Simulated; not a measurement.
## TePd: equation of state with PBEsol

The system is TePd.

```
CELL_PARAMETERS angstrom
4.15210 0.00000 0.00000
-2.07605 3.59582 0.00000
0.00000 0.00000 5.67190
ATOMIC_POSITIONS crystal
Te 0.66667 0.33333 0.75000
Te 0.33333 0.66667 0.25000
Pd 0.00000 0.00000 0.50000
Pd 0.00000 0.00000 0.00000
```

* Program: an electronic-structure code
* Task: equation of state
* Functional: PBEsol
* Potentials or basis: built-in PAW
* Cutoff: 420 eV
* Density cutoff: 1680 eV
* k mesh: 7 × 7 × 5
* Occupations: fermi-dirac, width 0.05 eV
* Spin: no spin polarisation

```json
{
 "Equilibrium volume": "21.04 Å³/atom",
 "Bulk modulus at fixed shape and positions": "116 GPa",
 "Pressure derivative of the bulk modulus": "5.1"
}
```

Energy against volume, from the lowest point:
| volume (Å³/atom) | energy (meV/atom) |
| --- | --- |
| 19.900 | 24.88 |
| 20.324 | 9.27 |
| 20.747 | 1.26 |
| 21.171 | 0.00 |
| 21.594 | 4.70 |
| 22.018 | 14.66 |
| 22.441 | 29.27 |

All runs of the series together: 14 s on 2 threads of AMD EPYC 7R13 Processor (Zen 3) (shared host).

Caveat: the cell was scaled at fixed shape and fractional positions, which overstates the stiffness of a crystal with free parameters, most of all of layers and chains. The run has no spin-orbit coupling, so splittings on Te are missing.
